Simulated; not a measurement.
**Understanding EuCd2Sb2 from first principles**

**What was measured.** From “Magnetic and electronic structure of the layered rare-earth pnictide EuCd2Sb2”, 2018, arxiv:1806.00559, for a bulk crystal of EuCd2Sb2 at 300 K: lattice constant a 4.703 ± 0.0009 Å; lattice constant c 7.7267 ± 0.0018 Å.

The results are compared with them further down.

Level of theory: DFT, PBE with spin–orbit coupling, two-component spinors; plane waves to 420 eV with PAW datasets, 8×8×4 k-mesh, Gaussian smearing of 0.05 eV. The datasets are the program's generated set soft_2.

The chain of runs began from a structure of the Materials Project database, expanded in volume; all values here are this work's own. Such entries can be computed or ordered models and not known phases.

The relaxed structure (symmetry read at 0.01 Å). It takes space group P-3m1 (No. 164, trigonal). Conventional cell: a = 4.788 Å, b = 4.788 Å, c = 7.624 Å, α = 90.00°, β = 90.00°, γ = 120.00°. Cd (site symmetry 3m) has 4 Sb at 2.92 to 3.01 Å as nearest neighbours. Eu (site symmetry -3m) is surrounded by 6 Sb at 3.32 Å. Sb (site symmetry 3m) has 4 Cd at 2.92 to 3.01 Å and 3 Eu at 3.32 Å as nearest neighbours. (Shells end 15 % past the nearest neighbour.)

**Question.** Should it be a metal or an insulator?

**Answer.** Formal charges Cd²⁺, Eu²⁺, Sb³⁻ leave Eu²⁺ with an open 4f⁷ shell. The run still finds no gap: within 0.1 eV of the Fermi level the projected states are 88 % Eu 4f.

**Question.** What moment should the f shell carry?

**Answer.** Hund's first rule gives Eu²⁺ with 7 f electrons 7 unpaired spins, a spin moment of 7 μB; the run has 6.41 μB on Eu (Gaussian weights of 0.5 Å) and 6.91 f electrons on orthogonalised orbitals. The moment is close to the ion's, so in this run the shell is localised and nearly fully polarised.

**Question.** How strong is spin–orbit coupling in the f shell?

**Answer.** Of the 6.91 f electrons on Eu, 3.28 have j = 5/2 and 3.63 have j = 7/2, a share of 47 % in j = 5/2. Without spin–orbit coupling the share would be 6/14 = 43 %, in the jj limit 87 %, so the shell stands 10 % of the way to jj coupling; exchange, which aligns spins across both levels, holds it back.

All results together:

| Item | Value |
| --- | --- |
| Volume | 30.27 Å³/atom |
| Band gap | zero (metallic) |
| Density of states at the Fermi level | about 0.1 states/(eV·atom) |
| Magnetic state | ferromagnetic (the only order tried) |
| Site spin moments | Eu 6.41 μB |
| Spin moment of the cell | 6.93 μB |
| Orbital moment | On the Eu 4f shell the spin moment is 6.82 μB and the orbital moment 0.13 μB, opposed to it, 6.69 μB net (projected on atomic orbitals, along the moments' axis) |
| f electrons (orthogonalised atomic orbitals) | Eu 6.91 |
| Formation energy from the elements (0 K, uncorrected) | -0.51 eV/atom |

Spin axis [001] (Cartesian).

**Against experiment.** Measured lattice constant a of EuCd2Sb2: 4.703 Å (300 K; “Magnetic and electronic structure of the layered rare-earth pnictide EuCd2Sb2”, 2018, arxiv:1806.00559). This calculation gives 4.788 Å (+1.8 %). 2 values of this kind are on record (4.6926 to 4.703 Å); this one was drawn at random, those with a stated uncertainty first. A measured lattice constant c of EuCd2Sb2 is 7.7267 Å (300 K; “Magnetic and electronic structure of the layered rare-earth pnictide EuCd2Sb2”, 2018, arxiv:1806.00559); the calculated 7.624 Å misses it by -1.3 %. 2 values of this kind are on record (7.7072 to 7.7267 Å); this one was drawn at random, those with a stated uncertainty first. The calculation is for a static lattice, without zero-point motion or thermal expansion.

Semilocal functionals without a Hubbard U often give a metal, as here, for f-electron compounds that are insulators. Site moments are of spin, integrated over Gaussian weights of 0.5 Å, which gives about a tenth less on f atoms than spheres do. Only parallel moments were tried, so the real magnetic order may be another.

Timing: the run behind this (5 atoms in its input, 3 SCF iterations) took 7.4 min of wall time on 4 threads of Arm Neoverse V2, with a peak memory of 3.1 GiB. Command: `dft run input.yaml --threads 4 --pin off --max-ram 7168MiB --backend cpu --events-out ev --progress --plain --runs-dir out`. The host was shared, so the time is rough. The program was a development build.
